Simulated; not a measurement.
**Relaxing Zn$_{16}$S$_{16}$N**

Computed with an electronic-structure code, DFT PBE, scalar-relativistic, plane waves, PAW. Settings: 420 eV cutoff, 2×2×2 k-mesh, shifted by half a step, Gaussian smearing of 0.01 eV, collinear spin.

What was changed: N interstitial, charge -2, atoms relaxed at the host's cell.

In a supercell of 33 atoms the defect feels its periodic images, and the cell reads as a metal on the mesh, so a level in the gap can't be told from a carrier in the bands.

Command:

```bash
dft run input.yaml --threads 4 --pin off --max-ram 10240MiB --backend cpu --events-out ev --progress --plain --runs-dir out
```

Input:

```yaml
crystal:
  lattice:
    - [5.4423087484, -5.4423087484, 5.4423087484]
    - [-5.4423087484, 5.4423087484, 5.4423087484]
    - [-5.4423087484, -5.4423087484, -5.4423087484]
  atoms:
    - { symbol: Zn, position: [0.2071170605, 0.2089713796, 0.4879897084], spin: 0.091 }
    - { symbol: Zn, position: [0.5214151113, 0.2599425874, 0.2484300083] }
    - { symbol: Zn, position: [0.7483838718, 0.2376897919, -0.0026556414] }
    - { symbol: Zn, position: [0.0046547751, 0.4940122641, 0.5031180595] }
    - { symbol: Zn, position: [0.2592546266, 0.5220544914, 0.2484311547] }
    - { symbol: Zn, position: [0.9935105161, 0.2453228822, 0.7593970585] }
    - { symbol: Zn, position: [0.7554171081, 0.7560907034, 0.5111793078] }
    - { symbol: Zn, position: [0.4956696768, 0.4963351595, -0.007034786] }
    - { symbol: Zn, position: [0.7324426397, 0.4887590267, 0.7396797726] }
    - { symbol: Zn, position: [-0.0116377273, 0.7335688708, 0.246212866], spin: 0.091 }
    - { symbol: Zn, position: [0.4933347957, 0.0053117315, 0.5031061974] }
    - { symbol: Zn, position: [0.2370228979, 0.7490542359, -0.0026398318] }
    - { symbol: Zn, position: [0.7340592931, -0.0059665449, 0.2491007961], spin: 0.091 }
    - { symbol: Zn, position: [0.4881030097, 0.7331183034, 0.7396872655] }
    - { symbol: Zn, position: [-0.0105426101, -0.0100721961, 0.017568256], spin: 0.091 }
    - { symbol: Zn, position: [0.2446499285, -0.0058305279, 0.7594051668] }
    - { symbol: S, position: [0.2377339177, -0.0238551447, 0.5083854318], spin: 0.091 }
    - { symbol: S, position: [0.4868914638, 0.0004087631, 0.2488792587] }
    - { symbol: S, position: [0.7271564533, -0.0172965919, -0.0043355067], spin: 0.091 }
    - { symbol: S, position: [-0.0211834341, 0.2395981022, 0.5068547192], spin: 0.091 }
    - { symbol: S, position: [0.3347737102, 0.3358823481, 0.3045705274], spin: 0.091 }
    - { symbol: S, position: [0.0018267685, 0.002496899, 0.771698428] }
    - { symbol: S, position: [0.765241573, 0.5087544169, 0.5084843278] }
    - { symbol: S, position: [0.503068748, 0.2479744956, -0.0074397572] }
    - { symbol: S, position: [0.743896206, 0.2474771948, 0.7516741912] }
    - { symbol: S, position: [-0.0002689862, 0.4875532877, 0.2488779888] }
    - { symbol: S, position: [0.5080723666, 0.7658917787, 0.5084723929] }
    - { symbol: S, position: [0.2473128362, 0.503734618, -0.0074293918] }
    - { symbol: S, position: [0.7472449797, 0.7473907868, 0.251655075], spin: 0.091 }
    - { symbol: S, position: [0.4766105008, 0.4772766458, 0.7321298298] }
    - { symbol: S, position: [-0.0185363945, 0.7306856944, -0.0057308439], spin: 0.091 }
    - { symbol: S, position: [0.2468226624, 0.744565682, 0.7516930789] }
    - { symbol: "N", position: [0.158965306, 0.1584774351, 0.2531189918], spin: 0.091 }
  host:
    lattice:
      - [0.0, 2.7211543742, 2.7211543742]
      - [2.7211543742, 0.0, 2.7211543742]
      - [2.7211543742, 2.7211543742, 0.0]
    atoms:
      - { symbol: Zn, position: [0.0, 0.0, 0.0] }
      - { symbol: S, position: [0.25, 0.25, 0.25] }
total_charge: -2
basis:
  ecutwfc: 420
  xc_grid: 2
kpoints:
  mp_grid: { grid: [2, 2, 2], shift: [0.5, 0.5, 0.5] }
hamiltonian:
  xc: pbe
scf:
  occupations: { method: gaussian, width: 0.01 }
output:
  forces: true
  stress: false
  eigenvalues: true
  populations: true
  charged_corrections:
    defect_position: [0.0, 0.0, 0.25]
    epsilon: [[9.3732, 0.0, 0.0], [0.0, 9.3732, 0.0], [0.0, 0.0, 9.3732]]
  write_density: true
  write_potential: true
  elf: true
  volumetric_format: npy
magnetization:
  spin_polarized: true
relax:
  adjacent_minimum: "off"
  f_tol: 0.025
  max_steps: 45
```

F is the free energy.

Steps:

| step | F − F(1) (eV) | largest force component (eV/Å) |
| --- | --- | --- |
| 1 | 0.0000 | 0.415 |
| 2 | -0.0256 | 0.245 |
| 3 | -0.0366 | 0.070 |
| 4 | -0.0377 | 0.019 |

Relaxed structure:

```
CELL_PARAMETERS angstrom
5.44231 -5.44231 5.44231
-5.44231 5.44231 5.44231
-5.44231 -5.44231 -5.44231
ATOMIC_POSITIONS crystal
Zn 0.20636 0.20716 0.48443
Zn 0.52404 0.26151 0.24845
Zn 0.75016 0.23760 0.99864
Zn 0.00506 0.49271 0.50279
Zn 0.26046 0.52449 0.24834
Zn 0.99414 0.24528 0.76127
Zn 0.75687 0.75774 0.51320
Zn 0.49556 0.49644 0.99192
Zn 0.73110 0.48846 0.73845
Zn 0.99077 0.73407 0.24841
Zn 0.49175 0.00575 0.50268
Zn 0.23679 0.75106 0.99877
Zn 0.73324 0.99173 0.24836
Zn 0.48762 0.73193 0.73841
Zn 0.99033 0.99113 0.02201
Zn 0.24443 0.99495 0.76135
S 0.23646 0.97817 0.50681
S 0.48639 0.00181 0.24935
S 0.72716 0.98076 0.99375
S 0.97740 0.23736 0.50672
S 0.33279 0.33349 0.29708
S 0.00263 0.00350 0.77560
S 0.76641 0.50958 0.50872
S 0.50448 0.24884 0.99211
S 0.74355 0.24748 0.75191
S 0.00087 0.48719 0.24932
S 0.50860 0.76704 0.50854
S 0.24798 0.50532 0.99215
S 0.74326 0.74417 0.25163
S 0.47439 0.47523 0.72975
S 0.97990 0.72794 0.99383
S 0.24673 0.74443 0.75206
N 0.16081 0.16106 0.25575
```

The run converged. It took 2.2 min on 4 threads of Oxide Virtual Turin-like Processor (Zen 5), on a shared host, peak memory 2.6 GiB.